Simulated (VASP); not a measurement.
# Ti (Im-3m) in VASP: a series of runs, part 2 of 2

VASP 6.6.1. Earlier steps stand in the parts before.

## 3. Equation of state, PBE, 16.97 Å³/atom (volume scaled by 0.96)

File INCAR:

```
PREC = Accurate
ENCUT = 520
EDIFF = 1E-7
ISMEAR = -1
SIGMA = 0.05
LREAL = False
LASPH = True
NELM = 100
ALGO = Normal
ISIF = 2
LWAVE = False
LCHARG = False
GGA = PE
NBANDS = 12
```

File KPOINTS:

```
Automatic mesh
0
Gamma
  11 11 11
```

File POSCAR:

```
Ti
1.0
   -1.6188216056      1.6188216056      1.6188216056
    1.6188216056     -1.6188216056      1.6188216056
    1.6188216056      1.6188216056     -1.6188216056
Ti
1
Direct
    0.0000000000      0.0000000000      0.0000000000
```

Potentials or basis: VASP PAW PBE potentials, release 64 (Ti_sv).

Command:

```
$ cat potpaw_PBE.64/Ti_sv/POTCAR > POTCAR
$ mpirun -np 1 vasp_std > vasp.out
```

Wall time 7.7 s (1 thread of Intel Xeon Platinum 8488C (Sapphire Rapids), shared host); peak memory 0.14 GiB.

Results (log left out):

```
Free energy            : -7.7323 eV
Pressure               : 1.5 GPa
Band gap on the k mesh : none (metal or under the smearing width)
```

## 4. Equation of state, PBE, 17.32 Å³/atom (volume scaled by 0.98)

Edit INCAR of step 3 so:

```diff
@@ -7,3 +7,3 @@
 LASPH = True
-NELM = 100
+NELM = 80
 ALGO = Normal
```

File KPOINTS:

```
regular mesh
0
Gamma
  11 11 11
```

File POSCAR:

```
Ti
1.0
   -1.6299862453      1.6299862453      1.6299862453
    1.6299862453     -1.6299862453      1.6299862453
    1.6299862453      1.6299862453     -1.6299862453
Ti
1
Direct
    0.0000000000      0.0000000000      0.0000000000
```

Command:

```
$ cat potpaw_PBE.64/Ti_sv/POTCAR > POTCAR
$ mpirun -np 1 vasp_std > vasp.out
```

Run time: 8.3 s. Hardware: 1 thread of Intel Xeon Platinum 8488C (Sapphire Rapids), shared host; peak memory 0.14 GiB.

Results (log left out):

| Quantity | Value |
| --- | --- |
| Free energy | -7.7332 eV |
| Pressure | -0.7 GPa |
| Band gap on the k mesh | none (metal or under the smearing width) |

## 5. Equation of state, PBE, 18.03 Å³/atom (volume scaled by 1.02)

File INCAR:

```
SYSTEM = Ti
PREC = Accurate
ENCUT = 520
EDIFF = 1E-7
ISMEAR = -1
SIGMA = 0.05
LREAL = .FALSE.
LASPH = .TRUE.
NELM = 80
ALGO = Normal
ISIF = 2
LWAVE = .FALSE.
LCHARG = .FALSE.
GGA = PE
NBANDS = 12
```

File KPOINTS:

```
Automatic mesh
0
G
  11 11 11
  0 0 0
```

File POSCAR:

```
Ti
1.0
   -1.6518678664      1.6518678664      1.6518678664
    1.6518678664     -1.6518678664      1.6518678664
    1.6518678664      1.6518678664     -1.6518678664
Ti
1
Direct
    0.0000000000      0.0000000000      0.0000000000
```

Command:

```
$ cat potpaw_PBE.64/Ti_sv/POTCAR > POTCAR
$ mpirun -np 1 vasp_std > vasp.out
```

Run time: 8.1 s. Hardware: 1 thread of Intel Xeon Platinum 8488C (Sapphire Rapids), shared host; peak memory 0.13 GiB.

The run converged. Its results:

```yaml
Free_energy: -7.7216 eV
Pressure: -4.6 GPa
Band_gap_on_the_k_mesh: none (metal or under the smearing width)
```

## 6. Equation of state, PBE, 18.38 Å³/atom (volume scaled by 1.04)

File INCAR:

```
SYSTEM = Ti
PREC = Accurate ; ENCUT = 520
EDIFF = 1E-7 ; ISMEAR = -1
SIGMA = 0.05 ; LREAL = .False.
LASPH = .True. ; NELM = 100
ALGO = Normal ; ISIF = 2
LWAVE = .False. ; LCHARG = .False.
GGA = PE ; NBANDS = 12
```

File KPOINTS:

```
regular mesh
0
Gamma
  11 11 11
  0 0 0
```

File POSCAR:

```
Ti
1.0
   -1.6625945817      1.6625945817      1.6625945817
    1.6625945817     -1.6625945817      1.6625945817
    1.6625945817      1.6625945817     -1.6625945817
Ti
1
Direct
    0.0000000000      0.0000000000      0.0000000000
```

Potentials or basis: VASP PAW PBE potentials, release 64 (Ti_sv).

Command:

```
$ cat potpaw_PBE.64/Ti_sv/POTCAR > POTCAR
$ mpirun -np 1 vasp_std > vasp.out
```

It took 8.5 s on 1 thread of Intel Xeon Platinum 8488C (Sapphire Rapids), shared host; peak memory 0.14 GiB.

Results (log left out):

```yaml
Free_energy: -7.7098 eV
Pressure: -6.2 GPa
Band_gap_on_the_k_mesh: none (metal or under the smearing width)
```

## 7. Equation of state, PBE, 18.74 Å³/atom (volume scaled by 1.06)

File INCAR:

```
ALGO = Normal
EDIFF = 1E-7
ENCUT = 520
GGA = PE
ISIF = 2
ISMEAR = -1
LASPH = T
LCHARG = F
LREAL = F
LWAVE = F
NBANDS = 12
NELM = 80
PREC = Accurate
SIGMA = 0.05
```

File KPOINTS:

```
k-points
0
Gamma
  11 11 11
```

File POSCAR:

```
Ti
1.0
   -1.6731846416      1.6731846416      1.6731846416
    1.6731846416     -1.6731846416      1.6731846416
    1.6731846416      1.6731846416     -1.6731846416
Ti
1
Direct
    0.0000000000      0.0000000000      0.0000000000
```

Command:

```
$ cat potpaw_PBE.64/Ti_sv/POTCAR > POTCAR
$ mpirun -np 1 vasp_std > vasp.out
```

Run time: 8.7 s. Hardware: 1 thread of Intel Xeon Platinum 8488C (Sapphire Rapids), shared host; peak memory 0.14 GiB.

Results (log left out):

```
Free energy            : -7.6945 eV
Pressure               : -7.7 GPa
Band gap on the k mesh : none (metal or under the smearing width)
```

## 8. Equation of state, PBE

Potentials or basis: VASP PAW PBE potentials, release 64 (Ti_sv).

This step only gathers the single runs of the series.

Results:

```
Equilibrium volume                      : 17.21 Å³/atom
Bulk modulus                            : 105 GPa
Pressure derivative of the bulk modulus : 3.5
```

Energy against volume, from the lowest point:
| volume (Å³/atom) | energy (meV/atom) |
| --- | --- |
| 16.616 | 6.86 |
| 16.969 | 0.89 |
| 17.323 | 0.00 |
| 17.676 | 3.71 |
| 18.030 | 11.63 |
| 18.383 | 23.40 |
| 18.737 | 38.67 |

## 9. Equation of state, PBEsol, 16.62 Å³/atom (volume scaled by 0.94)

File INCAR:

```
SYSTEM = Ti
PREC = Accurate
ENCUT = 520
EDIFF = 1E-7
ISMEAR = -1
SIGMA = 0.05
LREAL = .FALSE.
LASPH = .TRUE.
NELM = 60
ALGO = Normal
ISIF = 2
LWAVE = .FALSE.
LCHARG = .FALSE.
GGA = PS
NBANDS = 12
```

File KPOINTS:

```
Automatic mesh
0
G
  11 11 11
  0 0 0
```

File POSCAR:

```
Ti
1.0
   -1.6075008044      1.6075008044      1.6075008044
    1.6075008044     -1.6075008044      1.6075008044
    1.6075008044      1.6075008044     -1.6075008044
Ti
1
Direct
    0.0000000000      0.0000000000      0.0000000000
```

Potentials or basis: VASP PAW PBE potentials, release 64 (Ti_sv).

Command:

```
$ cat potpaw_PBE.64/Ti_sv/POTCAR > POTCAR
$ mpirun -np 1 vasp_std > vasp.out
```

Wall time 10 s (1 thread of Intel Xeon Platinum 8259CL at 2.50GHz (Skylake/Cascade Lake), shared host); peak memory 0.14 GiB.

The run converged. Its results:

| Item | Value |
| --- | --- |
| Free energy | -8.2441 eV |
| Pressure | -0.9 GPa |
| Band gap on the k mesh | none (metal or under the smearing width) |

Caveat: the PAW data sets were made with another functional, which shifts forces and pressure a little.

## 10. Equation of state, PBEsol, 16.97 Å³/atom (volume scaled by 0.96)

INCAR is that of step 9.

KPOINTS is that of step 9.

File POSCAR:

```
Ti
1.0
   -1.6188216056      1.6188216056      1.6188216056
    1.6188216056     -1.6188216056      1.6188216056
    1.6188216056      1.6188216056     -1.6188216056
Ti
1
Direct
    0.0000000000      0.0000000000      0.0000000000
```

Command:

```
$ cat potpaw_PBE.64/Ti_sv/POTCAR > POTCAR
$ mpirun -np 1 vasp_std > vasp.out
```

Wall time 10 s (1 thread of Intel Xeon Platinum 8259CL at 2.50GHz (Skylake/Cascade Lake), shared host); peak memory 0.14 GiB.

The run converged. Its results:

```yaml
Free_energy: -8.2398 eV
Pressure: -3.1 GPa
Band_gap_on_the_k_mesh: none (metal or under the smearing width)
```

Caveat: the PAW data sets were made with another functional, which shifts forces and pressure a little.

## 11. Equation of state, PBEsol, 17.32 Å³/atom (volume scaled by 0.98)

INCAR is that of step 10.

KPOINTS is that of step 10.

File POSCAR:

```
Ti
1.0
   -1.6299862453      1.6299862453      1.6299862453
    1.6299862453     -1.6299862453      1.6299862453
    1.6299862453      1.6299862453     -1.6299862453
Ti
1
Direct
    0.0000000000      0.0000000000      0.0000000000
```

Command:

```
$ cat potpaw_PBE.64/Ti_sv/POTCAR > POTCAR
$ mpirun -np 1 vasp_std > vasp.out
```

Wall time 9.6 s (1 thread of Intel Xeon Platinum 8259CL at 2.50GHz (Skylake/Cascade Lake), shared host); peak memory 0.14 GiB.

It converged, with:

```
Free energy            : -8.2308 eV
Pressure               : -5.1 GPa
Band gap on the k mesh : none (metal or under the smearing width)
```

Caveat: the PAW data sets were made with another functional, which shifts forces and pressure a little.

## 12. Equation of state, PBEsol, 18.03 Å³/atom (volume scaled by 1.02)

INCAR is that of step 11.

KPOINTS is that of step 11.

File POSCAR:

```
Ti
1.0
   -1.6518678664      1.6518678664      1.6518678664
    1.6518678664     -1.6518678664      1.6518678664
    1.6518678664      1.6518678664     -1.6518678664
Ti
1
Direct
    0.0000000000      0.0000000000      0.0000000000
```

Potentials or basis: VASP PAW PBE potentials, release 64 (Ti_sv).

Command:

```
$ cat potpaw_PBE.64/Ti_sv/POTCAR > POTCAR
$ mpirun -np 1 vasp_std > vasp.out
```

It took 9.7 s on 1 thread of Intel Xeon Platinum 8259CL at 2.50GHz (Skylake/Cascade Lake), shared host; peak memory 0.14 GiB.

Results (log left out):

* Free energy: -8.2005 eV
* Pressure: -8.6 GPa
* Band gap on the k mesh: none (metal or under the smearing width)

Caveat: the PAW data sets were made with another functional, which shifts forces and pressure a little.

## 13. Equation of state, PBEsol, 18.38 Å³/atom (volume scaled by 1.04)

INCAR is that of step 12.

KPOINTS is that of step 12.

File POSCAR:

```
Ti
1.0
   -1.6625945817      1.6625945817      1.6625945817
    1.6625945817     -1.6625945817      1.6625945817
    1.6625945817      1.6625945817     -1.6625945817
Ti
1
Direct
    0.0000000000      0.0000000000      0.0000000000
```

Command:

```
$ cat potpaw_PBE.64/Ti_sv/POTCAR > POTCAR
$ mpirun -np 1 vasp_std > vasp.out
```

It took 9.6 s on 1 thread of Intel Xeon Platinum 8259CL at 2.50GHz (Skylake/Cascade Lake), shared host; peak memory 0.14 GiB.

It converged, with:

* Free energy: -8.1799 eV
* Pressure: -10.1 GPa
* Band gap on the k mesh: none (metal or under the smearing width)

Caveat: the PAW data sets were made with another functional, which shifts forces and pressure a little.

## 14. Equation of state, PBEsol, 18.74 Å³/atom (volume scaled by 1.06)

INCAR is that of step 13.

KPOINTS is that of step 13.

File POSCAR:

```
Ti
1.0
   -1.6731846416      1.6731846416      1.6731846416
    1.6731846416     -1.6731846416      1.6731846416
    1.6731846416      1.6731846416     -1.6731846416
Ti
1
Direct
    0.0000000000      0.0000000000      0.0000000000
```

Command:

```
$ cat potpaw_PBE.64/Ti_sv/POTCAR > POTCAR
$ mpirun -np 1 vasp_std > vasp.out
```

It took 9.7 s on 1 thread of Intel Xeon Platinum 8259CL at 2.50GHz (Skylake/Cascade Lake), shared host; peak memory 0.14 GiB.

The run converged. Its results:

| Property | Result |
| --- | --- |
| Free energy | -8.1562 eV |
| Pressure | -11.5 GPa |
| Band gap on the k mesh | none (metal or under the smearing width) |

Caveat: the PAW data sets were made with another functional, which shifts forces and pressure a little.

## 15. Equation of state, PBEsol

Potentials or basis: VASP PAW PBE potentials, release 64 (Ti_sv).

No new run: the results of the series are fitted here.

What came out:

```
Equilibrium volume : 16.49 Å³/atom (rough: see the caveat)
Bulk modulus       : 112 GPa (rough)
```

Energy against volume, from the lowest point:
| volume (Å³/atom) | energy (meV/atom) |
| --- | --- |
| 16.616 | 0.00 |
| 16.969 | 4.32 |
| 17.323 | 13.31 |
| 17.676 | 26.54 |
| 18.030 | 43.60 |
| 18.383 | 64.18 |
| 18.737 | 87.93 |

Caveat: the minimum lies near or beyond the end of the volumes run; the PAW data sets were made with another functional, which shifts forces and pressure a little.
